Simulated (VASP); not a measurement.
A run of VASP 6.6.1:

The input INCAR:

```
SYSTEM = IrW
ALGO = Normal
EDIFF = 1E-7
ENCUT = 520
GGA = PE
ISIF = 2
ISMEAR = -1
LASPH = .True.
LCHARG = .False.
LREAL = .False.
LWAVE = .False.
NBANDS = 18
NELM = 100
PREC = Accurate
SIGMA = 0.05
```

File KPOINTS:

```
k-points
0
Gamma
  11 11 6
  0 0 0
```

The input POSCAR:

```
IrW
1.0
    2.8060795107      0.0000000000      0.0000000000
   -1.4030397553      2.4301361413      0.0000000000
    0.0000000000      0.0000000000      4.4839460000
Ir W
1 1
Direct
    0.0179250000      0.0311480000      0.4961460000
    0.6528580000      0.3295580000     -0.0095450000
```

Potentials or basis: VASP PAW PBE potentials, release 64 (Ir, W_sv).

Launch:

```bash
$ cat potpaw_PBE.64/Ir/POTCAR potpaw_PBE.64/W_sv/POTCAR > POTCAR
$ mpirun -np 1 vasp_std > vasp.out
```

Hardware: 1 thread of Intel(R) Xeon(R) Platinum 8488C (Sapphire Rapids), with other jobs on the host.

Problem. How long does it take, and how much memory?

Solution. It took 96 s on 1 thread of Intel(R) Xeon(R) Platinum 8488C (Sapphire Rapids), on a shared host, peak memory 0.33 GiB. Counts: scf iterations 15, k points 364.
